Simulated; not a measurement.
**Two runs on ZrPt**

The cell comes from COD entry 1523369, which wasn't checked; take it as a given geometry.

First run: DFT, PBE, PAW with the program's default frozen-core files, scalar-relativistic.

Command: `dft run input.yaml --threads 1 --pin off --max-ram 2048MiB --backend cpu --events-out ev --progress --plain --runs-dir out` The run took about 5.6 s on 1 thread of a shared machine.

```yaml
crystal:
  lattice:
    - [3.31, 0.0, 0.0]
    - [0.0, 3.31, 0.0]
    - [0.0, 0.0, 3.31]
  atoms:
    - { symbol: Zr, position: [0.5, 0.5, 0.5] }
    - { symbol: Pt, position: [0.0, 0.0, 0.0] }
kpoints:
  mp_grid: { grid: [8, 8, 8] }
scf:
  occupations: { method: fermi_dirac, width: 0.08 }
hamiltonian:
  xc: pbe
  pseudopotentials: { kind: paw }
output:
  forces: true
  stress: true
  eigenvalues: true
  efg: { contact_densities: true }
  write_density: true
  write_potential: true
  elf: true
  volumetric_format: npy
```

Result: converged; pressure 7.68 GPa; no gap on the k mesh; 6 SCF iterations.

Spin–orbit coupling is left out, though it moves levels of the heavy atoms by tenths of an eV or more.

The input is then changed:

```diff
@@ -23,3 +23,5 @@
   elf: true
   volumetric_format: npy
+basis:
+  ecutwfc: "51.4 Ry"
```

Predict the outcome of the changed run.

It converged; energy at zero smearing -1.4 meV/atom from the first run; pressure 7.67 GPa; no gap on the k mesh; 6 SCF iterations.
